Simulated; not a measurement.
What a change of settings does to a run on YMg

The cell comes from COD entry 1539461, which wasn't checked; take it as a given geometry.

First run: DFT, r2SCAN, all-electron LAPW, scalar-relativistic.

Command: `dft run input.yaml --threads 1 --pin off --max-ram 2048MiB --backend cpu --events-out ev --progress --plain --runs-dir out` The run took about 5.2 s on 1 thread of a shared machine.

```yaml
crystal:
  lattice:
    - [3.797, 0.0, 0.0]
    - [0.0, 3.797, 0.0]
    - [0.0, 0.0, 3.797]
  atoms:
    - { symbol: "Y", position: [0.5, 0.5, 0.5] }
    - { symbol: Mg, position: [0.0, 0.0, 0.0] }
kpoints:
  mp_grid: { grid: [9, 9, 9] }
  band_path:
    path:
      - [0.0, 0.0, 0.0]
      - [0.0, 0.5, 0.0]
      - [0.5, 0.5, 0.0]
      - [0.0, 0.0, 0.0]
      - [0.5, 0.5, 0.5]
      - [0.0, 0.5, 0.0]
      - [0.5, 0.5, 0.5]
      - [0.5, 0.5, 0.0]
    npoints: 5
scf:
  occupations: { method: fermi_dirac, width: 0.05 }
hamiltonian:
  xc: r2scan
  pseudopotentials: { kind: all_electron, lapw: { basis_error: 0.001 } }
output:
  forces: true
  stress: true
  eigenvalues: true
```

Result: converged; pressure 0.63 GPa; 9 SCF iterations.

Spin polarisation is left out, and whether a magnetic state lies lower isn't shown here.

The input is then changed:

```diff
@@ -7,6 +7,7 @@
     - { symbol: "Y", position: [0.5, 0.5, 0.5] }
     - { symbol: Mg, position: [0.0, 0.0, 0.0] }
+  symmetry: { detect: false }
 kpoints:
-  mp_grid: { grid: [9, 9, 9] }
+  mp_grid: { grid: [4, 4, 4] }
   band_path:
     path:
@@ -22,4 +23,5 @@
 scf:
   occupations: { method: fermi_dirac, width: 0.05 }
+  lower_state_search: standard
 hamiltonian:
   xc: r2scan
```

Question: Predict the outcome of the changed run.

Answer: It converged; pressure 0.61 GPa; 8 SCF iterations.
